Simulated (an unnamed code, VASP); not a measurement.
LiO2: VASP beside the unnamed code

```xyz
3
Lattice="0.0000 2.3445 2.3445 2.3445 0.0000 2.3445 2.3445 2.3445 0.0000" Properties=species:S:1:pos:R:3 pbc="T T T"
Li    0.0000    0.0000    0.0000
O     1.1723    1.1723    1.1723
O     3.5168    3.5168    3.5168
```

Alike in both runs: task relaxation of cell and atoms; functional PBEsol; k mesh 8 × 8 × 8; occupations gaussian, width 0.1 eV; no spin polarisation.

|  | VASP | unnamed code |
| --- | --- | --- |
| version | VASP 6.6.1 | unnamed code |
| potentials or method | VASP PAW PBE potentials, release 64 (Li_sv, O) | scalar-relativistic, plane waves, PAW |
| plane-wave cutoff (eV) | 600 | 420 |
| valence electrons in the cell | 15 | 15 |

```csv
,VASP,unnamed code,unnamed code less VASP
"gap on the k mesh at the Fermi level, each at its own relaxed structure (eV)",none,none,-
relaxed volume (Å³/atom),7.86,7.87,+0.010
relaxed cell length with the largest relative difference (Å),3.219,3.220,+0.0013
energy change over the relaxation (meV/atom),-20,-19,+1.3
```

A gap of «none» marks a metal or a gap that the smearing closes.

Caveats: the cutoff is under 1.25 times the usual one of these potentials, so pressure, stress and relaxed cells hold a basis-set (Pulay) error (VASP); the PAW data sets were made with another functional, which shifts forces and pressure a little (VASP); an odd number of electrons without spin polarisation forces a metal; a magnetic or distorted state may lie lower.

Time and hardware:

- unnamed code: 2.3 s of wall time on 4 threads of an Intel Xeon Platinum 8259CL (Skylake/Cascade Lake), started by `dft run input.yaml --threads 4 --pin off --max-ram 11264MiB --backend cpu --events-out ev --progress --plain --runs-dir out`.

Each run was timed once on a shared host, so it is rough. The unnamed code's time covers its whole relaxation, of 7 steps. The unnamed code was a development build.
